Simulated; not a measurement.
# CaGe2 (R-3m): electronic heat capacity and spin susceptibility from the density of states

All numbers below come from an electronic-structure code, DFT PBE, scalar-relativistic, plane waves, PAW.

Settings: cutoff 420 eV, Γ-centred mesh 12×12×12 on the computed 3-atom cell, Gaussian smearing of 0.10 eV; no spin polarisation.

Relaxed cell: R-3m, a = 4.013 Å, b = 4.013 Å, c = 15.786 Å, α = 90.00°, β = 90.00°, γ = 120.00°, 3 atoms in the primitive cell. Whether it is the stable form of this composition wasn't checked.

The density of states at the Fermi level is 0.536 states/eV in the cell of 3 atoms (1 formula unit; both spins, tetrahedra on a 18×18×18 mesh).

**Question.** What Sommerfeld coefficient and Pauli susceptibility does this give?

**Answer.** Per formula unit N(E_F) = 0.536 states/eV. γ = (π²/3) k_B² N(E_F) N_A = 2.357 mJ/(mol K²) per state/eV, so γ = 1.3 mJ/(mol K²), a mole of formula units. χ_P = μ_B² N(E_F) N_A = 3.23×10⁻⁵ emu/mol per state/eV gives 1.7×10⁻⁵ emu/mol. This is the bare band result: a measured γ of the same phase is as a rule larger by a factor 1 + λ from phonons and spin fluctuations, the spin part of χ is larger by the Stoner factor, and a measured χ also holds orbital and core terms. N(E_F) at one energy is sensitive to the mesh where the density of states has sharp peaks.

Cost: 1 run of about 1.5 core-minutes, on Arm Neoverse V1 (shared hosts).